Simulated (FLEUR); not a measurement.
The system is CsI.

```
Cs I
1.0
     4.56670    0.00000    0.00000
     0.00000    4.56670    0.00000
     0.00000    0.00000    4.56670
Cs I
1 1
Direct
  0.00000 0.00000 0.00000
  0.50000 0.50000 0.50000
```

- Program: FLEUR MaX-R8.1 (later development tree)
- Task: single point
- Functional: PBE
- Potentials or basis: all-electron
- Basis: FLAPW
- Kmax: 4.1 1/bohr
- k mesh: 6 × 6 × 6
- Occupations: fermi-dirac, width 0.05 eV
- Spin: no spin polarisation
- Gmax: 12.7 1/bohr
- Muffin-tin radii: Cs 2.66, I 2.66 bohr
- lmax: Cs 11, I 11
- Local orbitals a species: Cs 6, I 6
- Max iterations: 60
- Mixing factor: 0.05
- Mixer: Anderson
- Mixer history: 15
- Density convergence: 1e-05 me/bohr^3

On this cell: largest force zero by symmetry; band gap on the k mesh 3.89 eV, indirect (least direct gap 3.97 eV).

The same run follows on a disturbed copy (atoms moved at random, drawn with an rms of 0.05 Å):

```
Cs I
1.0
     4.56670    0.00000    0.00000
     0.00000    4.56670    0.00000
     0.00000    0.00000    4.56670
Cs I
1 1
Direct
  0.00359 0.99980 0.00891
  0.50622 0.50069 0.49032
```

Question: What changes?

Answer: The energy moves by +1.4 meV/atom; largest force 0.067 eV/Å; band gap on the k mesh 3.89 eV, indirect (least direct gap 3.97 eV).

Forces on the atoms (eV/Å):
```
Cs   0.010  0.003 -0.066
I   -0.009 -0.003  0.066
```

Caveats: spin-orbit coupling is left out, which moves the levels of the heavy elements.

A k mesh can miss the band edges.

Run times: of two timed runs behind this (PBE single point; inputs of 2 atoms), the shorter took 85 s of wall time and the longer 21 min, on one thread of Arm Neoverse V2. Launch command: `inpgen -f crystal.txt -profile fastHighL; fleur_MPI`. The hosts were shared, so the times are rough.
